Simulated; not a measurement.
## Infrared modes and screening in AlBiO₃ (R3c)

Perturbation theory with PBEsol on the PBEsol cell, ground state and force constants on a 4×4×4 mesh. Spin-unpolarised throughout; all numbers are computed.

The symmetry is R3c (No. 161, trigonal); a = 5.363 Å, c = 13.263 Å in the conventional setting, 11.01 Å³ an atom. Al has 6 O at 1.88–1.97 Å; Bi has 6 O at 2.33–2.48 Å; O has 2 Al at 1.88–1.97 Å and 2 Bi at 2.33–2.48 Å.

```cif
data_structure
_symmetry_space_group_name_H-M 'P 1'
_symmetry_Int_Tables_number 1
_cell_length_a 5.3974
_cell_length_b 5.3974
_cell_length_c 5.3974
_cell_angle_alpha 59.578
_cell_angle_beta 59.578
_cell_angle_gamma 59.578
_cell_volume 110.11
loop_
_atom_site_label
_atom_site_type_symbol
_atom_site_fract_x
_atom_site_fract_y
_atom_site_fract_z
_atom_site_occupancy
Al1 Al 0.27875 0.27875 0.27875 1
Al2 Al 0.77875 0.77875 0.77875 1
Bi1 Bi 0.00641 0.00641 0.00641 1
Bi2 Bi 0.50641 0.50641 0.50641 1
O1 O 0.55003 0.07985 0.98846 1
O2 O 0.05003 0.48846 0.57985 1
O3 O 0.98846 0.55003 0.07985 1
O4 O 0.48846 0.57985 0.05003 1
O5 O 0.57985 0.05003 0.48846 1
O6 O 0.07985 0.98846 0.55003 1
```

Optical modes without the longitudinal term:
```tsv
ω (cm⁻¹)	degeneracy	IR intensity, summed over the level ((D/Å)²/amu)
81	2	12.82
119	1	0.00
130	2	56.64
150	1	24.51
228	2	1.13
241	1	2.79
337	1	0.00
360	2	0.79
382	2	87.19
390	1	47.36
394	2	1.14
425	2	0.11
438	1	0.00
475	1	0.00
495	2	1.99
611	1	4.28
611	2	14.86
718	1	0.00
```

All optical modes at Γ are real, from 81 to 718 cm⁻¹ without the longitudinal term; this says nothing of other wave vectors. The long-range field leaves the highest mode where it is. By the program's warning the force constants, and with them frequencies and ε⁰, aren't converged on this mesh. Of the real levels 13 are infrared active, the strongest at 382 cm⁻¹.

The electronic dielectric tensor ε∞ is 6.31 along x and y, 6.01 along z. With the ions relaxed, ε⁰ is 64 along x and y, 34 along z. Born charges, averaged over directions: Al +3.02, Bi +5.03, O -2.68 e.

Wall time of the runs: PBE band structure (10 atoms), 17 s; PBE relaxation (10 atoms), 84 s; PBEsol relaxation (10 atoms), 94 s; PBEsol phonon run, 3.6 min. They ran on 4 threads of Intel Xeon at 2.5 GHz (Skylake/Cascade Lake). Launch command: `dft run input.yaml --threads 4 --pin off --max-ram 6451MiB --backend cpu --events-out ev --progress --plain --runs-dir out`. Each time covers all that its run computed. The hosts were shared, so the times are rough. The program was a development build.
